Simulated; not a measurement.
The system is CsFe2As2.

```
Cs As Fe
1.0
    -1.83584    1.83584    8.00644
     1.83584   -1.83584    8.00644
     1.83584    1.83584   -8.00644
Cs As Fe
1 2 2
Cartesian
  0.0000 0.0000 0.0000
  0.0000 0.0000 5.5143
  0.0000 0.0000 10.4986
  1.8358 0.0000 4.0032
  0.0000 1.8358 4.0032
```

The cell is a database's computed one.

```yaml
Program: an electronic-structure code
Task: single point
Functional: PBEsol
Potentials_or_basis: built-in PAW
Cutoff: "420 eV (not typed: the program's choice for these potentials)"
k_mesh: 10 × 10 × 10
Occupations: fermi-dirac, width 0.05 eV
Spin: collinear spin, ferromagnetic start
Starting_moments: "[0.0, 0.0, 0.0, 3.0, 3.0] μB"
```

On this cell: pressure -4.3 GPa; largest force 0.941 eV/Å; net moment 1.98 μB per cell; site moments Cs -0.01; As -0.08; Fe +1.14 μB; band gap on the k mesh none (metal or under the smearing width).

The same run follows on a disturbed copy (atoms moved at random, drawn with an rms of 0.05 Å):

```
CELL_PARAMETERS angstrom
-1.83584 1.83584 8.00644
1.83584 -1.83584 8.00644
1.83584 1.83584 -8.00644
ATOMIC_POSITIONS crystal
Cs 0.00815 0.00663 0.00696
As 0.34756 0.34076 0.99486
As 0.67217 0.65335 0.01309
Fe 0.24529 0.74710 0.49413
Fe 0.74666 0.24635 0.48979
```

Task: What changes?

Result: The energy (extrapolated to zero smearing) moves by +11.9 meV/atom; pressure -4.5 GPa; largest force 1.197 eV/Å; net moment 2.09 μB per cell; site moments Cs -0.01; As -0.08, -0.07; Fe +1.17, +1.20 μB; band gap on the k mesh none (metal or under the smearing width).

Forces in eV/Å, atoms in the order of the input:
```
Cs  -0.036  0.023 -0.074
As   0.094 -0.150 -1.184
As  -0.033 -0.519  0.847
Fe  -0.114  0.495  0.480
Fe   0.090  0.151 -0.069
```

Stress tensor (GPa, compression positive):
```
-3.98 -0.01  0.26
-0.01 -3.13  0.56
 0.26  0.56 -6.40
```

Caveats: only a ferromagnetic start was run, and an antiferromagnetic order may lie lower in energy; the PAW data sets come from PBE, with cores solved anew for the run's functional, which leaves a small shift of forces and pressure.

Cost: of two timed runs behind this (PBEsol single point; inputs of 5 atoms), the shorter took 59 s of wall time and the longer 8.5 min, on 2 threads of Arm Neoverse V1. Launch command: `dft run input.yaml --threads 2 --pin off --max-ram 5632MiB --backend cpu --events-out ev --progress --plain --runs-dir out`. The hosts were shared, and the program was a development build.
